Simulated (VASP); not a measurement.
LiAg:

```xyz
2
Lattice="3.1794 0.0000 0.0000 0.0000 3.1794 0.0000 0.0000 0.0000 3.1794" Properties=species:S:1:pos:R:3 pbc="T T T"
Li    0.0000    0.0000    0.0000
Ag    1.5897    1.5897    1.5897
```

```yaml
Program: VASP 6.6.1
Task: relaxation of cell and atoms
Functional: PBE
Dispersion: D3(BJ)
Potentials_or_basis: VASP PAW PBE potentials, release 64 (Li_sv, Ag)
Cutoff: 600 eV
k_mesh: 14 × 14 × 14
Occupations: gaussian, width 0.1 eV
Spin: no spin polarisation
```

At the start: pressure -4.1 GPa; volume 16.07 Å³/atom.

Task: How do energy, volume and symmetry change on relaxing?

Result: Over 4 steps the energy falls by 20.9 meV/atom and the volume is 14.57 Å³/atom (-9.3 %); space group Pm-3m (No. 221, to 0.05 Å).

Step by step:
```
step  energy change (eV)  largest force (eV/Å)  pressure (GPa)  volume (Å³)
   1              0.0000                0.0000           -4.08        32.14
   2             -0.0352                0.0000           -1.82        30.27
   3             -0.0418                0.0000           -0.15        29.23
   4             -0.0419                0.0000           -0.01        29.14
```

Final structure:
```
Li Ag
1.0
     3.07735    0.00000    0.00000
     0.00000    3.07735    0.00000
     0.00000    0.00000    3.07735
Li Ag
1 1
Direct
  0.00000 0.00000 0.00000
  0.50000 0.50000 0.50000
```

Caveat: the cutoff is under 1.25 times the usual one of these potentials, so pressure, stress and relaxed cells hold a basis-set (Pulay) error; pairwise dispersion overbinds metals, which lowers pressure and volume.

The PBE+D3(BJ) cell relaxation behind this (2 atoms in its input) needed 80 s (wall time) on one MPI rank of Intel Xeon Platinum 8375C (Ice Lake). Command: `mpirun -np 1 vasp_std > vasp.out`. The host was shared, so the time is rough.
